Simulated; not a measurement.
GaNi: equation of state with PBE

GaNi:

```
Ga Ni
1.0
     2.88600    0.00000    0.00000
     0.00000    2.88600    0.00000
     0.00000    0.00000    2.88600
Ga Ni
1 1
Cartesian
  0.0000 0.0000 0.0000
  1.4430 1.4430 1.4430
```

```yaml
Program: an electronic-structure code
Task: equation of state
Functional: PBE
Potentials_or_basis: built-in PAW
Cutoff: 420 eV
Density_cutoff: 1680 eV
k_mesh: 9 × 9 × 9
Occupations: fermi-dirac, width 0.05 eV
Spin: collinear spin, ferromagnetic start
Starting_moments: "[0.0, 1.0] μB"
```

- Equilibrium volume: 12.43 Å³/atom
- Bulk modulus: 153 GPa
- Pressure derivative of the bulk modulus: 4.9

Energy against volume, from the lowest point:
| volume (Å³/atom) | energy (meV/atom) |
| --- | --- |
| 11.298 | 59.05 |
| 11.538 | 35.08 |
| 11.778 | 17.90 |
| 12.019 | 6.72 |
| 12.259 | 0.96 |
| 12.499 | 0.00 |
| 12.740 | 3.32 |

All runs of the series together: 27 s on 2 threads of Intel(R) Xeon(R) Processor @ 2.70GHz (shared host).

PBE usually gives volumes a little too large and moduli too small. Zero-point motion and thermal expansion aren't in these numbers.
